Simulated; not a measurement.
# ZnO: the effect of functional

Crystal: ZnO.

```
Zn O
1.0
     3.30974    0.00000    0.00000
    -1.65487    2.86632    0.00000
     0.00000    0.00000    7.17766
Zn O
2 2
Cartesian
  0.0000 0.0000 1.7944
  0.0000 0.0000 5.3832
  1.6549 0.9554 5.3832
  0.0000 1.9109 1.7944
```

Measurements of this composition are mostly on another form, of space group No. 186.

The cell isn't the ideal one: volume scaled by 1.02.

Alike in all runs:

- Program: an electronic-structure code
- Task: single point
- Potentials or basis: all-electron LAPW, scalar-relativistic
- Cutoff: 425 eV (chosen from the basis error)
- Basis error allowed: 0.002 eV/atom
- k mesh: 9 × 9 × 4
- Occupations: fermi-dirac, width 0.05 eV
- Spin: no spin polarisation

| functional | gap on the mesh (eV) | pressure (GPa) |
| --- | --- | --- |
| LDA | ? | ? |
| PBEsol | 0.77 | -6.0 |
| r2SCAN | 1.15 | -6.0 |

**Question.** What does the run with functional LDA give?

**Answer.** gap on the mesh 0.76 eV; pressure -9.5 GPa.

Caveats: an odd mesh through Γ misses points on the zone boundary, where band edges often lie.

Wall-clock times with 4 atoms in the input: LDA single point, 19 s; PBEsol single point, 20 s; r2SCAN single point, 21 s. They ran on 2 threads of Arm Neoverse V2. Each time covers all that its run computed. The hosts were shared, so the times are rough. The program was a development build.
